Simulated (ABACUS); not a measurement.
Crystal: CsBr.

```
Cs Br
1.0
     4.32562    0.00000    0.00000
     0.00000    4.32562    0.00000
     0.00000    0.00000    4.32562
Cs Br
1 1
Direct
  0.00000 0.00000 0.00000
  0.50000 0.50000 0.50000
```

The cell comes from a database or a generator and needn't be the stable form of this composition.

| Item | Value |
| --- | --- |
| Program | ABACUS 3.10.1 |
| Task | relaxation of cell and atoms |
| Functional | PBEsol |
| Potentials or basis | SG15 ONCV 1.2 PBE |
| Cutoff | 816 eV |
| Density cutoff | 3265 eV |
| Basis | plane waves |
| k mesh | 5 × 5 × 5 |
| Occupations | fermi-dirac, width 0.05 eV |
| Spin | no spin polarisation |

At the start: pressure -0.7 GPa; volume 40.47 Å³/atom.

Question: How do energy, volume and symmetry change on relaxing?

Answer: Over 3 steps the energy falls by 4.3 meV/atom and the volume is 38.34 Å³/atom (-5.3 %); space group Pm-3m (No. 221, to 0.05 Å).

The path:
```csv
step,energy change (eV),largest force (eV/Å),pressure (GPa),volume (Å³)
1,0.0000,0.0000,-0.69,80.94
2,-0.0012,0.0000,-0.64,80.64
3,-0.0085,0.0000,0.07,76.67
```

Final structure:
```
CELL_PARAMETERS angstrom
4.24824 0.00000 0.00000
0.00000 4.24824 0.00000
0.00000 0.00000 4.24824
ATOMIC_POSITIONS crystal
Cs 0.00000 0.00000 0.00000
Br 0.50000 0.50000 0.50000
```

Caveat: the potentials were made for another functional, which shifts forces and pressure.

The PBEsol cell relaxation behind this (2 atoms in its input) needed 9.6 s (wall time) on 4 MPI ranks of Intel Xeon Platinum 8488C (Sapphire Rapids). The host was shared, so the time is rough.
